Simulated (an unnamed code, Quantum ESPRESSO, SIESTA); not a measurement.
# VClO: programs and potentials compared

```
CELL_PARAMETERS angstrom
3.30000 0.00000 0.00000
0.00000 3.78000 0.00000
0.00000 0.00000 7.91000
ATOMIC_POSITIONS crystal
V 0.50000 0.00000 0.88520
V 0.00000 0.50000 0.11480
Cl 0.00000 0.00000 0.67210
Cl 0.50000 0.50000 0.32790
O 0.00000 0.00000 0.04580
O 0.50000 0.50000 0.95420
```

Alike in all runs: task band structure; functional LDA; k mesh 8 × 7 × 4; occupations fermi-dirac, width 0.05 eV; collinear spin, ferromagnetic start; no spin-orbit coupling. LDA stands for any of its common fits. Pressure is positive in compression and, in plane waves, holds the error of the finite cutoff.

```
                                                                                   program and potentials  plane-wave cutoff (eV)         notes  pressure (GPa)  net moment per atom (μB)  largest force (eV/Å)
                                                                           Quantum ESPRESSO, GBRV 1.5 LDA                     612             -           -6.60                      0.67                 0.494
                                                          unnamed, all-electron LAPW, scalar-relativistic                       -             -           -6.69                      0.67                 0.510
SIESTA, files PseudoDojo sr-lda-0.4.1-standard, DZP (energy shift 0.003 Ry; two zetas on semicore shells)                       -  atomic basis           -5.15                      0.67                 0.387
```

Force on atom 2 (V), eV/Å:

```json
{"program and potentials": "Quantum ESPRESSO, GBRV 1.5 LDA", "x": "0.000", "y": "0.000", "z": "-0.494"}
{"program and potentials": "unnamed code, all-electron LAPW, scalar-relativistic", "x": "0.000", "y": "0.000", "z": "-0.510"}
{"program and potentials": "SIESTA, files PseudoDojo sr-lda-0.4.1-standard, DZP (energy shift 0.003 Ry; two zetas on semicore shells)", "x": "0.000", "y": "0.000", "z": "-0.387"}
```

The pressure spans -6.69 (unnamed code, all-electron LAPW, scalar-relativistic) to -5.15 GPa (SIESTA, files PseudoDojo sr-lda-0.4.1-standard, DZP (energy shift 0.003 Ry; two zetas on semicore shells)), with all-electron results at -6.69. All agree on the net moment per atom. The state is the one that the start led to, which needn't be the lowest. The atoms of the given cell lie far from their minimum at this level. Rows in atomic bases carry the error of their basis and grid, which can be large.

The functional is the same throughout but for its coding, so the spread measures potentials, basis and numerics; runs on potential files found faulty are left out.

Wall times with 6 atoms in the input: LDA band structure in the unnamed code, 88 s on 4 threads of Arm Neoverse V2. The times give a sense of scale. The hosts were shared with other jobs. The unnamed code was a development build. Quantum ESPRESSO was version 7.5.
